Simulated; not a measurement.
This run on Ba2N needs a look.

input.yaml

```yaml
crystal:
  lattice:
    - [2.0145, 1.1630721173, 7.475]
    - [-2.0145, 1.1630721173, 7.475]
    - [0.0, -2.3261442346, 7.475]
  atoms:
    - { symbol: Ba, position: [0.73353, 0.73353, 0.73353] }
    - { symbol: Ba, position: [0.26647, 0.26647, 0.26647] }
    - { symbol: "N", position: [0.0, 0.0, 0.0] }
hamiltonian:
  xc: pbesol
  pseudopotentials: { kind: paw }
kpoints:
  mp_grid: { grid: [8, 8, 8] }
scf:
  occupations: { method: fermi_dirac, width: 0.05 }
  max_iter: 50
output:
  forces: true
  stress: true
  eigenvalues: true
relax:
  f_tol: 1.0e-09
  max_steps: 30
  cell: { stress_tol: 0.05 }
```

Potentials or basis: built-in PAW.

Run with:

```bash
$ dft run input.yaml --threads 2 --pin off --max-ram 5632MiB --backend cpu --events-out ev --progress --plain --runs-dir out
```

Output:

```text
Warning: RAYON_NUM_THREADS=2 ignored (pool sized by the plan → 2); use --threads N
The last accepted step is kept in <dir> (removed where the run ends without a failure and the disk answers)
basis.fft_grid_basis auto: the FFT boxes are laid along the combinations [[1, 0, -1], [0, 1, -1], [0, 0, 1]] of the cell's own vectors, 4.029, 4.029 and 7.829 Å long. The dense box has 27×27×54 points. Along the cell's own vectors, as sized, it would have 54×54×54, 4.00 times as many. Of the 12 symmetry operations that the crystal satisfies within crystal.symmetry.tolerance (time reversal apart; of a slab, those that keep its plane) the dense box along the cell's own vectors carries 12, and the one as laid loses 8 of those. basis.fft_grid_basis: typed keeps the cell's own vectors: state it where this run's energies or levels are differenced outside the engine with another run's, or held beside a run that keeps those vectors.
Engine: dft, x86_64-unknown-linux-gnu
Pseudopotentials: kind: paw
Pseudopotential: Ba, paw, valence charge 10, recommended cutoff 420 eV (normal), Ba.paw
[... 221 lines left out ...]
SCF iter   2: F=—  HF=-12105.301799 eV  |F-HF|=—  |Δ(HF+E_count)|=   5.68e-6  Δρ=2.79e-7  dr2=3.38e-11  ethr=1.00e-12  ⟨swp⟩=6.3  Hψ=5529  notcnv=0
SCF iter   3: F=—  HF=-12105.301799 eV  |F-HF|=—  |Δ(HF+E_count)|=  7.28e-12  Δρ=2.70e-7  dr2=3.02e-11  ethr=1.00e-12  ⟨swp⟩=1.0  Hψ=1105  notcnv=0
SCF iter   4: F=—  HF=-12105.301799 eV  |F-HF|=—  |Δ(HF+E_count)|=  1.09e-11  Δρ=3.14e-7  dr2=4.48e-11  ethr=1.00e-12  ⟨swp⟩=1.0  Hψ=1105  notcnv=0
SCF iter   5: F=-12105.301799 eV  HF=-12105.301799 eV  |F-HF|=7.28e-12  |Δ(HF+E_count)|=  3.64e-12  Δρ=2.38e-7  dr2=2.33e-11  ethr=1.00e-12  ⟨swp⟩=4.0  Hψ=4400  notcnv=0
SCF 26 converged in 5 iterations: F = -12105.301799 eV  dr2 = 2.33e-11
relax step  26: F+E_penalty+E_count = -12105.30179934 eV  Δ(F+E_penalty+E_count) = -3.347e-10 eV  max|allowed force component| = 3.351e-6 eV/Å  Δτ_max = 0.0000 Å  P = -0.000 GPa  Ω = 100.088 Å³  energy of the carried Pulay correction = +2.868e-3 eV  (5 SCF iters, rejected (line search))
iter 1 solved again at ethr=1.00e-12 eV; its pass at ethr=3.10e-3 eV (dr2=1.10e-12 eV) is discarded
SCF iter   1: F=—  HF=-12105.301794 eV  |F-HF|=—  |Δ(HF+E_count)|=         —  Δρ=5.11e-8  dr2=1.20e-12  ethr=1.00e-12  ⟨swp⟩=1.0  Hψ=6479  notcnv=0
SCF iter   2: F=—  HF=-12105.301799 eV  |F-HF|=—  |Δ(HF+E_count)|=   5.68e-6  Δρ=2.74e-7  dr2=3.58e-11  ethr=1.00e-12  ⟨swp⟩=6.2  Hψ=5538  notcnv=0
```

Q: What happened, and what is wrong with the input?

A: The run was cut off at its time limit. The input holds a flaw that was put in on purpose: a force tolerance that can't be met (relax.f_tol = 1e-09).

A sound run on the same cell differs in these lines of the main input:
```diff
@@ -17 +16,0 @@
-  max_iter: 50
@@ -23,2 +22,2 @@
-  f_tol: 1.0e-09
-  max_steps: 30
+  f_tol: 0.01
+  max_steps: 40
```

Timing: of two timed runs behind this (inputs of 3 atoms; 1 unconverged or failed), the shorter lasted 27 s of wall time and the longer 92 s, on 2 threads of Intel Xeon Platinum 8375C (Ice Lake). The hosts were shared with other jobs. The program was a development build.
